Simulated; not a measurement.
K₂Te (Fm-3m) under strain

A 3-atom cell of K₂Te started from a crystallographic database, relaxed with r2SCAN in a plane-wave code. Space group Fm-3m (No. 225), cubic; a = 8.182 Å in the conventional setting, 45.64 Å³ an atom. K has 4 Te at 3.54 Å; Te has 8 K at 3.54 Å.

The axes x, y and z are those of this cell:
```xyz
3
Lattice="0.0000 4.0909 4.0909 4.0909 0.0000 4.0909 4.0909 4.0909 0.0000" Properties=species:S:1:pos:R:3 pbc="T T T"
K     2.0454    2.0454    2.0454
K     6.1363    6.1363    6.1363
Te    0.0000    0.0000    0.0000
```

Unstrained: PBE gives an indirect gap of 2.183 eV, from L to Γ; the least direct gap is 2.235 eV at Γ. The r2SCAN gap is indirect, 2.591 eV (L to Γ), below the direct gap of 2.645 eV at Γ. With HSE06 the valence top lies at L and the conduction bottom at Γ, 2.935 eV higher; the smallest vertical gap, at Γ, is 2.981 eV. Meshes: PBE 6×6×6, r2SCAN 6×6×6, HSE06 4×4×4. Strains are changes of length per length. After each strain the atoms were relaxed again with r2SCAN within the symmetry that the strain leaves, so tilts or polar shifts that break it weren't tested; points keep the names that they have in the unstrained zone. Calculated for a static, non-magnetic cell.

Changes of the least gap in eV (an overlap counts as a negative gap):

| strain | volume change (%) | space group | PBE | r2SCAN | HSE06 | energy rise, r2SCAN (meV/atom) |
| --- | --- | --- | --- | --- | --- | --- |
| epitaxial +1.91 % in the xy plane, free normal strain -1.45 % | +2.4 | I4/mmm | -0.085 | -0.085 | -0.092 | 2.6 |
| biaxial -2.9 % in x and y, z held | -5.7 | I4/mmm | +0.103 | +0.106 | +0.122 | 8.5 |

Epitaxial +1.91 % in the xy plane, free normal strain -1.45 %. HSE06: the gap goes from 2.935 to 2.843 eV (-0.092 eV). Stress change with r2SCAN, compression positive: xx -0.48, yy -0.48, zz 0.00 GPa.

Biaxial -2.9 % in x and y, z held. HSE06: the gap goes from 2.935 to 3.057 eV (+0.122 eV); the edges go from L → Γ to Γ–K (0.86) → Γ. Stress change with r2SCAN, compression positive: xx +1.09, yy +1.09, zz +0.67 GPa.

No spin-orbit coupling is included; it can move band edges with weight on the heavy atoms by tenths of an eV.

Where an edge lies off the special points, it is a point of the mesh or the k point where a search put PBE's edge or least direct gap, reused for the other functionals, whose own edges may lie a little apart.

The meshes of the hybrids are coarse, so their gaps aren't converged to the digits shown.

Timing: 12 timed runs behind this (inputs of 3 atoms) took 3.2 to 88 s of wall time each (median 8.1 s), on 2 to 4 threads of Arm Neoverse N1 or Intel Xeon Platinum 8488C (Sapphire Rapids). Among them: PBE band structure, 3.2 s on 2 threads; PBE single point (2 runs), 3.6 to 3.9 s each on 4 threads; PBE relaxation, 5.1 s on 2 threads; r2SCAN single point (3 runs), 3.5 to 8.5 s each on 2 to 4 threads; r2SCAN relaxation, 13 s on 2 threads; HSE06 single point (3 runs), 57 to 88 s each on 2 to 4 threads. Launch command of the longest: `dft run input.yaml --threads 4 --pin off --max-ram 3686MiB --backend cpu --events-out ev --progress --plain --runs-dir out`. The times give a sense of scale, and aren't a controlled comparison. The hosts were shared, and the program was a development build.
